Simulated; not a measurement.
**K2PdBr4: zone-centre modes**

The calculation used an electronic-structure code, DFT PBEsol, scalar-relativistic, plane waves, PAW. The runs took a 420 eV cutoff, a Γ-centred 4×4×6 mesh and Gaussian smearing (0.05 eV). No spin polarisation.

The starting cell (relaxed at this level; it needn't be the usual structure):

```xyz
7
Lattice="7.3424 0.0000 0.0000 0.0000 7.3424 0.0000 0.0000 0.0000 4.2955" Properties=species:S:1:pos:R:3 pbc="T T T"
K     3.6712    0.0000    2.1478
K     0.0000    3.6712    2.1478
Pd    0.0000    0.0000    0.0000
Br    1.7197    1.7197    0.0000
Br    5.6228    1.7197    0.0000
Br    5.6228    5.6228    0.0000
Br    1.7197    5.6228    0.0000
```

Harmonic modes by finite displacements of 0.02 Å, without the LO–TO term.

(1) At this geometry, is the structure stable against these modes?

(2) List the wavenumbers in cm⁻¹.

## Answers

(1) Yes: no mode is imaginary beyond 10 cm⁻¹, and only the three translations lie near zero.

(2) 0, 0, 0, 48, 48, 54, 64, 76, 76, 93, 94, 99, 99, 118, 120, 122, 122, 170, 190, 258, 258.

Cost: 1 run of about 2 core-minutes, on Arm Neoverse V2 (shared hosts).